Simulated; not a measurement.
Input of a run:

input.yaml

```yaml
crystal:
  lattice:
    - [10.79, 0.0, 0.0]
    - [0.0, 3.82, 0.0]
    - [0.0, 0.0, 4.38]
  atoms:
    - { symbol: Se, position: [0.148, 0.25, 0.503] }
    - { symbol: Se, position: [0.648, 0.25, 0.997] }
    - { symbol: Se, position: [0.352, 0.75, 0.003] }
    - { symbol: Se, position: [0.852, 0.75, 0.497] }
    - { symbol: Ge, position: [0.879, 0.25, 0.106] }
    - { symbol: Ge, position: [0.379, 0.25, 0.394] }
    - { symbol: Ge, position: [0.621, 0.75, 0.606] }
    - { symbol: Ge, position: [0.121, 0.75, 0.894] }
hamiltonian:
  xc: blyp
  pseudopotentials: { kind: paw }
kpoints:
  mp_grid: { grid: [3, 7, 6] }
  band_path:
    path:
      - [[0.0, 0.0, 0.0], [0.0, 0.5, 0.0], [0.0, 0.5, 0.5], [0.0, 0.0, 0.5], [0.0, 0.0, 0.0], [0.5, 0.0, 0.0], [0.5, 0.5, 0.0], [0.5, 0.5, 0.5], [0.5, 0.0, 0.5], [0.5, 0.0, 0.0]]
      - [[0.0, 0.0, 0.5], [0.5, 0.0, 0.5]]
      - [[0.5, 0.5, 0.0], [0.0, 0.5, 0.0]]
      - [[0.0, 0.5, 0.5], [0.5, 0.5, 0.5]]
    npoints: 10
scf:
  occupations: { method: fermi_dirac, width: 0.05 }
  n_extra_bands: 20
output:
  forces: true
  stress: true
  eigenvalues: true
  fatbands: false
  write_density: true
  write_potential: true
  elf: true
  volumetric_format: npy
```

Potentials or basis: built-in PAW.

Launch:

```console
$ dft run input.yaml --threads 4 --pin off --max-ram 11264MiB --backend cpu --events-out ev --progress --plain --runs-dir out
```

What does it give for the band gap on the k mesh?

0.75 eV, indirect (least direct gap 0.84 eV).

Estimate the largest force.

0.309 eV/Å.

Predict the band gap along the path.

0.76 eV, indirect (least direct gap 0.84 eV).

Predict the pressure.

8.0 GPa.

Levels at the corners of the path, in eV from the valence-band top:
```csv
point,band 58,band 59,band 60,band 61,band 62,band 63
Γ,-1.08,-0.78,-0.08,0.76,2.85,2.86
X,-1.45,-1.18,-1.18,1.31,1.31,1.32
S,-2.20,-1.49,-1.49,3.03,3.03,3.34
Y,-0.94,-0.36,-0.36,1.43,1.43,2.15
Γ,-1.08,-0.78,-0.08,0.76,2.85,2.86
Z,-1.58,-0.38,-0.38,2.50,2.50,2.67
U,-1.57,-1.57,-1.57,1.60,1.60,1.60
R,-1.46,-1.46,-1.46,2.71,2.71,2.71
T,-0.58,-0.47,-0.47,1.48,1.48,2.15
Z,-1.58,-0.38,-0.38,2.50,2.50,2.67
Y,-0.94,-0.36,-0.36,1.43,1.43,2.15
T,-0.58,-0.47,-0.47,1.48,1.48,2.15
U,-1.57,-1.57,-1.57,1.60,1.60,1.60
X,-1.45,-1.18,-1.18,1.31,1.31,1.32
S,-2.20,-1.49,-1.49,3.03,3.03,3.34
R,-1.46,-1.46,-1.46,2.71,2.71,2.71
```

Caveat: the PAW data sets come from PBE, with cores solved anew for the run's functional, which leaves a small shift of forces and pressure.

The BLYP band structure behind this (8 atoms in its input) took 18 s of wall time on 4 threads of Intel Xeon at 2.7 GHz, with a peak memory of 1.3 GiB. The host was shared, and the program was a development build.
